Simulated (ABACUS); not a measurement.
Set up this calculation in ABACUS 3.10.1, as the native input.

```yaml
Task: single point
Functional: AM05
Potentials_or_basis: PseudoDojo NC SR 0.5 PBE stringent
Cutoff: 1551 eV
Density_cutoff: 6204 eV
Basis: plane waves
k_mesh: 6 × 6 × 3
Occupations: fermi-dirac, width 0.05 eV
Spin: no spin polarisation
Radial_cutoff_of_the_potentials_pseudo_rcut: 10 bohr
SCF_threshold_on_the_density: 1e-08
Max_SCF_steps: 100
Eigensolver: dav
Mixing: broyden
Mixing_share: 0.7
Symmetry_key: 1
Bands: 38
```

The system is GaP.

```
Ga P
1.0
     3.84172    0.00000    0.00000
    -1.92086    3.32703    0.00000
     0.00000    0.00000    6.33293
Ga P
2 2
Direct
  0.33333 0.66667 0.00005
  0.66667 0.33333 0.50005
  0.33333 0.66667 0.37395
  0.66667 0.33333 0.87395
```

Measurements of this composition are mostly on another form, of space group No. 216.

The input as run:

INPUT

```
INPUT_PARAMETERS
suffix              GaP
calculation         scf
basis_type          pw
pseudo_dir          ./
symmetry            1
dft_functional      GGA_X_AM05+GGA_C_AM05
ecutwfc             114
pseudo_rcut         10
nspin               1
nbands              38
ks_solver           dav
smearing_method     fd
smearing_sigma      0.00367493
scf_thr             1e-08
scf_nmax            100
mixing_type         broyden
mixing_beta         0.7
cal_force           1
cal_stress          1
out_chg             1
kpar                4
```

STRU

```
ATOMIC_SPECIES
Ga 69.7230 Ga.upf
P 30.9738 P.upf

LATTICE_CONSTANT
1.8897261246

LATTICE_VECTORS
3.8417188846 0.0000000000 0.0000000000
-1.9208594423 3.3270261483 0.0000000000
0.0000000000 0.0000000000 6.3329327300

ATOMIC_POSITIONS
Cartesian

Ga
0.0
2
-0.0000000002 2.2180174323 0.0003450815 1 1 1
1.9208594425 1.1090087160 3.1668114465 1 1 1

P
0.0
2
-0.0000000002 2.2180174323 2.3681717595 1 1 1
1.9208594425 1.1090087160 5.5346381245 1 1 1
```

KPT

```
K_POINTS
0
Gamma
6 6 3 0 0 0
```

Potentials or basis: PseudoDojo NC SR 0.5 PBE stringent, plane waves.

Command:

```bash
$ OMP_NUM_THREADS=1 mpirun -np 4 abacus > log
```

Results of the run:

The pressure is -0.3 GPa and the largest force is 0.004 eV/Å. The band gap on the k mesh is 1.28 eV, direct.

Caveat: the potentials were made for another functional, which shifts forces and pressure; an odd mesh through Γ misses points on the zone boundary, where band edges often lie.

It took 31 s on 4 MPI ranks on Intel(R) Xeon(R) Platinum 8375C CPU @ 2.90GHz (Ice Lake) (shared host), peak memory 0.92 GiB a rank.
